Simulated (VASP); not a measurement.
Runs of VASP 6.6.1 on BaO2. It takes space group I4/mmm (No. 139, tetragonal). The conventional cell has a = 3.802 Å, b = 3.802 Å, c = 6.779 Å, α = 90.00°, β = 90.00°, γ = 90.00°. Ba (site symmetry 4/mmm) is surrounded by 10 O at 2.65 to 2.79 Å. Around O (site symmetry 4mm) lie 1 O at 1.48 Å. 

```tsv
task	level	cell	cutoff (eV)	gap on the mesh (eV)	pressure (GPa)	relaxed volume (Å³/atom)	largest force (eV/Å)
relaxation of cell and atoms	PW91	relaxed	600	2.26	-0.1	(a)	0.01
band structure	TPSS	as given	520	2.26	4.0	-	0.64
band structure	revTPSS	as given	520	2.16	3.3	-	0.51
band structure	AM05	as given	520	2.09	1.5	-	(b)
relaxation of cell and atoms	AM05	relaxed	600	2.09	0.0	16.69	-
band structure	MS2	as given	520	2.47	(c)	-	0.94
```

Alike in all rows: potentials or basis VASP PAW PBE potentials, release 64 (Ba_sv, O); no spin polarisation; k mesh 10 × 10 × 10; smearing fermi-dirac 0.05 eV.

Estimate the missing entries.

(a) 17.29; (b) 0.18; (c) 3.7.

Caveats: the PAW data sets were made with another functional, which shifts forces and pressure a little; spin-orbit coupling is left out, which moves the levels of the heavy elements.

A k mesh can miss the band edges, and the runs leave out spin-orbit coupling on Ba.

Timing: 6 timed runs behind this (inputs of 3 atoms) needed 3.3 to 10 min of wall time each (median 4.1 min), on one MPI rank of AMD EPYC 7R13 (Zen 3) or Intel Xeon 6975P-C (Granite Rapids). Among them: revTPSS band structure, 3.3 min; MS2 band structure, 4 min; TPSS band structure, 4.3 min; PW91 cell relaxation, 10 min. Each time covers all that its run computed. The hosts were shared with other jobs.
